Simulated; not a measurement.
## HgSe: equation of state with PBE

The system is HgSe.

```
Hg Se
1.0
     0.00000    3.03900    3.03900
     3.03900    0.00000    3.03900
     3.03900    3.03900    0.00000
Hg Se
1 1
Direct
  0.00000 0.00000 0.00000
  0.75000 0.75000 0.75000
```

```yaml
Program: an electronic-structure code
Task: equation of state
Functional: PBE
Potentials_or_basis: built-in PAW small core
Cutoff: 420 eV
Density_cutoff: 1680 eV
k_mesh: 8 × 8 × 8
Occupations: fermi-dirac, width 0.05 eV
Spin: no spin polarisation
```

```json
{"Equilibrium volume": "30.67 Å³/atom (rough: see the caveat)", "Bulk modulus": "43 GPa (rough)"}
```

Energy against volume, from the lowest point:
```tsv
volume (Å³/atom)	energy (meV/atom)
26.383	103.78
26.944	74.07
27.505	50.09
28.067	31.18
28.628	16.85
29.189	6.60
29.751	0.00
```

All runs of the series together: 11 s on 2 threads of Arm Neoverse V2, on a shared host.

Caveat: the minimum lies near or beyond the end of the volumes run. The run has no spin-orbit coupling, so splittings on Hg are missing.
